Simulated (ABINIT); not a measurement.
Set up this calculation in ABINIT 10.8.3 (patched build), as the native input.

* Task: single point
* Functional: revPBE
* Potentials or basis: JTH PAW PBE v2.0
* Cutoff: 517 eV
* k mesh: 10 × 10 × 6
* Occupations: fermi-dirac, width 0.05 eV
* Spin: no spin polarisation
* Fine-grid cutoff: 1034.03 eV

The system is NbRu.

```
Ru Nb
1.0
     2.32893   -1.63712    0.00000
     2.32893    1.63712    0.00000
    -0.01449    0.00000    4.23709
Ru Nb
1 1
Direct
  0.50000 0.50000 0.50000
  0.00000 0.00000 0.00000
```

The cell comes from a database or a generator and needn't be the stable form of this composition.

One way to write it, as run:

run.abi

```
# Pseudopotentials
pp_dirpath "./"
pseudos "Ru.GGA_PBE-JTH.xml, Nb.GGA_PBE-JTH.xml"

# Structure
acell 2.8467715676 2.8467715676 4.2371117851 Angstrom
rprim
     0.8180962879    -0.5750812670     0.0000000000
     0.8180962879     0.5750812670     0.0000000000
    -0.0034189726     0.0000000000     0.9999941553
ntypat 2
znucl 44 41
natom 2
typat 1 2
xred
     0.5000000000     0.5000000000     0.5000000000
     0.0000000000     0.0000000000     0.0000000000
chkprim 0
chksymtnons 0
tolsym 1.0e-6

# Plane-wave basis
ecut 19.0
pawecutdg 38.0
pawxcdev 0

# k points
kptopt 1
ngkpt 10 10 6
nshiftk 1
shiftk 0.0 0.0 0.0

# Exchange and correlation
ixc 14

# Bands and occupations
nband 19
occopt 3
tsmear 0.05 eV

# SCF cycle
nstep 100
tolvrs 1.0e-9

# Output
iomode 3
prtwf 0
prtden 0
prteig 0
prtebands 0
```

Potentials or basis: JTH PAW PBE v2.0.

Launch:

```sh
$ abinit run.abi > log 2>&1
```

It gave:

```
Pressure                                              : -0.4 GPa
Band gap on the k mesh                                : none (metal or under the smearing width)
Valence electrons inside the program's atomic spheres : Ru 13.69; Nb 10.16
```

Caveat: the PAW data sets were made with another functional, which shifts forces and pressure a little.

It took 79 s on 1 thread of Arm Neoverse V2, with other jobs on the host, peak memory 0.17 GiB.
